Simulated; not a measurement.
CuPd: equation of state with PBEsol

CuPd:

```
Pd Cu
1.0
     1.51733   -2.19697    0.00000
     1.51733    2.19697    0.00000
     0.00000    0.00000    4.18800
Pd Cu
1 1
Direct
  0.50000 0.50000 0.50000
  0.00000 0.00000 0.00000
```

The cell comes from a database or a generator and needn't be the stable form of this composition.

```yaml
Program: an electronic-structure code
Task: equation of state
Functional: PBEsol
Potentials_or_basis: built-in PAW
Cutoff: 420 eV
Density_cutoff: 1680 eV
k_mesh: 11 × 11 × 7
Occupations: fermi-dirac, width 0.05 eV
Spin: no spin polarisation
```

- Equilibrium volume: 13.23 Å³/atom
- Bulk modulus at fixed shape and positions: 180 GPa
- Pressure derivative of the bulk modulus: 5.2

Energy against volume, from the lowest point:
```csv
volume (Å³/atom),energy (meV/atom)
13.123,0.00
13.402,0.81
13.682,7.71
13.961,19.95
14.240,36.87
14.519,57.89
14.798,82.48
```

All runs of the series together: 15 s on 2 threads of AMD EPYC 7R13 Processor (Zen 3), with other jobs on the host.

Caveat: the cell was scaled at fixed shape and fractional positions, which overstates the stiffness of a crystal with free parameters, most of all of layers and chains.
